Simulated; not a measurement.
# Compressing Al2Os

Method: DFT r2SCAN, scalar-relativistic, plane waves, PAW. Run with 500 eV cutoff, 16×16×16 k-mesh, Gaussian smearing of 0.02 eV, no spin polarisation.

Reference structure (relaxed):

```
Al Os
1.0
    -1.57845    1.57845    4.15454
     1.57845   -1.57845    4.15454
     1.57845    1.57845   -4.15454
Al Os
2 1
Direct
  0.33870 0.33870 0.00000
  0.66130 0.66130 0.00000
  0.00000 0.00000 0.00000
```

Cell and atoms are relaxed at each pressure within the symmetry of the start, at zero temperature, so transitions that lower the symmetry aren't seen. The k-mesh given is that at zero pressure and may differ at others. a, b and c are the lengths of the cell vectors above. Gaps are generalised Kohn–Sham gaps over the whole zone.

Spin-orbit coupling is left out, which matters for the bands and energies of heavy elements.

Pressures computed: -3, 3 GPa.

Task: At which pressure does the cell have a = 4.740, b = 4.740 and c = 4.740 Å?

Result: About -3 GPa, where V/V0 = 1.015 and the gap is 0.45 eV.

Cost: 6 of the runs behind this (inputs of 3 atoms) needed 30 s to 1.9 min of wall time each (median 44 s), on one thread (processor not recorded). Among them: r2SCAN cell relaxation, 57 s. The program was a development build.
